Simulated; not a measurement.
CaBr2: pressure against volume

CaBr2, P4_2/mnm, a = 6.862 Å, c = 4.401 Å. The structure is a Materials Project entry; whether it is the stable form wasn't checked. The program: PBE, PAW, 420 eV, Γ-centred 4×4×6 mesh on 6 atoms, Gaussian smearing 0.02 eV; no spin polarisation. Shape and atoms are relaxed at each volume; pressure is positive in compression.

| V (Å³/atom) | P (GPa) |
| --- | --- |
| 30.397 | ? |
| 31.434 | 3.02 |
| 32.470 | 1.84 |
| 33.506 | 0.84 |
| 34.543 | 0.00 |
| 35.579 | -0.72 |
| 36.615 | -1.27 |
| 37.997 | -1.86 |

**Question.** Take V0 = 34.543 Å³/atom, fit the third-order Birch–Murnaghan form to the other rows, and predict the missing pressure.

**Answer.** With the Eulerian strain f = ½[(V0/V)^(2/3) − 1] and y = P/[3f(1 + 2f)^(5/2)], the form is the line y = B0 + 1.5 B0 (B0′ − 4) f. Rows (f, y): 0.03245, 26.51; 0.02106, 26.27; 0.01026, 25.94; -0.00975, 25.86; -0.01905, 24.49; -0.03078, 23.61. Means f = 0.0006983, y = 25.447; Σ(Δf)² = 0.003004, ΣΔfΔy = 0.1276; the slope is their ratio. y = 25.42 + 42.48 f GPa, so B0 = 25.4 GPa and B0′ = 4 + 2 × (42.48)/(3 × 25.42) = 5.11. At V = 30.397, f = 0.04449, y = 27.310 and P = 4.51 GPa. The run gave 4.42 GPa, so the fit is 0.09 GPa too high, 1.4 % of the span of the series, against an rms of 0.02 GPa on the fitted rows. The row lies outside the fitted range. A fourth-order term fitted to the same rows gives P = 4.31 GPa at this row's volume (the line 4.51, the run 4.42), no gain.

Wall time of the runs with 6 atoms in the input, where recorded: PBE fixed-volume relaxation (7 runs), 26 to 37 s each on one thread (processor not recorded); PBE cell relaxation, 38 s on one thread of Arm Neoverse V1. Launch command of the longest: `dft run input.yaml --threads 1 --pin off --max-ram 2560MiB --backend cpu --events-out ev --progress --plain --runs-dir out`. This isn't a like-for-like benchmark. Some hosts were shared with other jobs. The program was a development build.
